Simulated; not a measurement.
# How the vibrations of Ni₃Ge change with volume

Theory: DFT LDA, scalar-relativistic, plane waves, PAW. Cutoff 420 eV, 12×12×12 k-points (Γ-centred), Fermi-Dirac smearing of 0.15 eV. No spin polarisation. Phonons by linear response, acoustic sum rule imposed.

Equilibrium structure at this level:
```
Ni Ge
1.0
     3.49054    0.00000    0.00000
     0.00000    3.49054    0.00000
     0.00000    0.00000    3.49054
Ni Ge
3 1
Direct
  0.50000 0.00000 0.50000
  0.00000 0.50000 0.50000
  0.50000 0.50000 0.00000
  0.00000 0.00000 0.00000
```

In a metal, frequencies depend on the k mesh and the smearing, soft modes most. Spin polarisation was left out, and a magnetic state may lie lower.

Cells at 0.98 and 1.02 times the equilibrium volume were relaxed in shape and atoms as far as symmetry leaves them free; γ = −d ln ν / d ln V, modes matched by rank.

Question: Give the optical frequencies at Γ (cm⁻¹) at the three volumes and the mode Grüneisen parameters.

Answer:
| 0.98 V | V | 1.02 V | γ | degeneracy |
| --- | --- | --- | --- | --- |
| 184 | 175 | 167 | 2.44 | 3 |
| 209 | 199 | 189 | 2.42 | 3 |
| 319 | 305 | 292 | 2.25 | 3 |

Question: What pressures hold the two strained cells, and what bulk modulus follows?

Answer: 5.01 GPa at 0.98 V and -4.46 GPa at 1.02 V, so B = −dP/d ln V ≈ 237 GPa.

Wall time of the runs, where recorded: LDA single point (2 runs, 4 atoms), 3.4 to 3.8 s each; LDA cell relaxation (4 atoms), 16 s; LDA phonon run (3 runs), 2.2 min each. They ran on 2 threads of Arm Neoverse V2. This isn't a like-for-like benchmark. The hosts were shared, so the times are rough. The program was a development build.
